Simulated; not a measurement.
A single-point calculation of a 12-atom cell of TeO2 (P4_12_12) from a materials database with the program, at the level HSE06. The cell was relaxed with r2SCAN and then strained (isotropic -1.0 % on every length), with the atoms relaxed again with r2SCAN; k points keep the names of the unstrained zone.

```yaml
crystal:
  lattice:
    - [4.7960487477, 0.0, 0.0]
    - [0.0, 4.7960487477, 0.0]
    - [0.0, 0.0, 7.6268989697]
  atoms:
    - { symbol: Te, position: [0.975161981, 0.975161981, 0.5] }
    - { symbol: Te, position: [0.524838019, 0.475161981, 0.75] }
    - { symbol: Te, position: [0.475161981, 0.524838019, 0.25] }
    - { symbol: Te, position: [0.024838019, 0.024838019, 0.0] }
    - { symbol: O, position: [0.7407007326, 0.8623914786, 0.3143233947] }
    - { symbol: O, position: [0.2592992674, 0.1376085214, 0.8143233947] }
    - { symbol: O, position: [0.8623914786, 0.7407007326, 0.6856766053] }
    - { symbol: O, position: [0.3623914786, 0.7592992674, 0.0643233947] }
    - { symbol: O, position: [0.1376085214, 0.2592992674, 0.1856766053] }
    - { symbol: O, position: [0.2407007326, 0.6376085214, 0.4356766053] }
    - { symbol: O, position: [0.7592992674, 0.3623914786, 0.9356766053] }
    - { symbol: O, position: [0.6376085214, 0.2407007326, 0.5643233947] }
kpoints:
  mp_grid: { grid: [4, 4, 2] }
  band_path:
    path:
      - [0.0, 0.0, 0.0]
      - [0.0, 0.5, 0.0]
      - [0.5, 0.5, 0.0]
      - [0.0, 0.0, 0.5]
      - [0.0, 0.5, 0.5]
      - [0.5, 0.5, 0.5]
      - [-0.005208, 0.369792, 0.0]
      - [0.255208, 0.255208, 0.0]
    npoints: 1
hamiltonian:
  xc: hse06
scf:
  occupations: { method: fixed }
  n_extra_bands: 7
output:
  forces: true
  stress: true
  eigenvalues: true
```

The output follows, shortened, with numbered blanks.
```
scf.n_extra_bands = 7 over 56 filled bands (N_el = 112.0): the run solves 63 bands
Functional definition: HSE06
Crystal: 12 atoms, lattice volume = 175.435 Å³
Basis set: ecut = 420 eV, 3341 PW (Γ)
Symmetry: 8 space group operations
Space group: P41212 (ITA 92)
k-points: 12 of 32
[warm-up without exact exchange]
SCF 1 stopped early in 2 iterations: F = -32451.065722 eV  dr2 = 6.71e-4
[exact exchange on]
Exchange kernel: α = 0.2500, screened, ω = 0.2079 Å⁻¹, Wigner–Seitz truncation, v(0) = 1039.5203 eV·Å³, q-mesh 4×4×2
SCF 2 stopped early in 6 iterations: F = -32465.845658 eV  dr2 = 1.30e-5
hybrid outer 1: dexx = +5.965e-2 eV, tail = 3.91e-4 eV
SCF 3 converged in 7 iterations: F = -32465.844851 eV  dr2 = 9.68e-10
hybrid outer 2: dexx = +7.148e-6 eV, tail = 8.07e-8 eV, Δε = 1.93e-3 eV, ΔF = 1.54e-2 eV/Å
SCF 4 converged in 2 iterations: F = -32465.844851 eV  dr2 = 7.91e-10
hybrid outer 3: dexx = +2.817e-9 eV, tail = 1.73e-9 eV, Δε = 4.14e-5 eV, ΔF = 9.01e-5 eV/Å
NSCF: frozen V_eff on 8 k-points
Free energy (F): -32465.844851 eV
[1]
--- Forces (eV/Å), atoms counted from 1 ---
  atom   1  Te    -0.32964    -0.32964      0.00000
  atom   2  Te      0.32964    -0.32964      0.00000
  atom   3  Te    -0.32964      0.32964      0.00000
  atom   4  Te      0.32964      0.32964      0.00000
  atom   5  O       0.12631    -0.05769      0.16797
  atom   6  O     -0.12631      0.05769      0.16797
  atom   7  O     -0.05769      0.12631    -0.16797
  atom   8  O     -0.05769    -0.12631      0.16797
  atom   9  O       0.05769    -0.12631    -0.16797
  atom  10  O       0.12631      0.05769    -0.16797
  atom  11  O     -0.12631    -0.05769    -0.16797
  atom  12  O       0.05769      0.12631      0.16797
--- Stress (GPa, compression-positive) ---
       -0.080045       0.000000       0.000000
        0.000000      -0.080045       0.000000
        0.000000       0.000000      -0.750447
  P = ⅓ Tr σ = -0.3035 GPa (-3.035 kbar)
--- Band table (eV; the first three rows and the last of 12) ---
[2]
```

The rows of the band table are 0: (0, 0, 0) = Γ, 1: (0, 0, -1/2) = Z, 2: (0, 1/4, 0), 11: (-1/2, -1/2, -1/2) = A.

Task: Fill in the blanks. They hold the Fermi energy and the band table.

Result:
```
[1]
Fermi energy:    7.337689 eV
[2]
  k-point 0: bands = […, 5.6696, 5.6696, 6.1970, 6.1971, 6.1971, 7.0987, 11.8333, 13.1244, 13.1831, 13.1831, …]
  k-point 1: bands = […, 5.9875, 5.9875, 6.4227, 6.4227, 6.8874, 6.8874, 12.5538, 12.5538, 13.3386, 13.3386, …]
  k-point 2: bands = […, 5.7837, 5.8058, 6.0520, 6.4411, 6.5853, 7.3377, 11.8136, 12.5707, 12.9128, 13.4396, …]
  k-point 11: bands = […, 5.5913, 5.5913, 6.6026, 6.6026, 6.6026, 6.6026, 12.7983, 12.7983, 12.7983, 12.7983, …]
```
Only the leading digits can be foreseen; the rest is this run's record.

With HSE06 the valence top lies at k = (-0.005, 0.370, 0) and the conduction bottom at Γ–M (0.51 of the way from Γ), 4.19 eV higher; the smallest vertical gap, at Γ–M (0.50 of the way from Γ), is 4.26 eV. Edges are sought over the mesh and the listed points. With the atoms held, the mean pressure is -0.3 GPa (compression positive). The stress of a hybrid is loosely converged here. The largest force is 0.47 eV/Å.

It took 65 s on 1 × NVIDIA H100 80GB HBM3 with 2 threads of AMD EPYC 7R13 Processor (Zen 3), on a shared host; peak host memory 2.4 GiB.

Calculated for a static, non-magnetic cell.

Spin-orbit coupling is left out, which matters wherever the heavy atoms make up the band edges.

The meshes of the hybrids are coarse, so their gaps aren't converged to the digits shown.
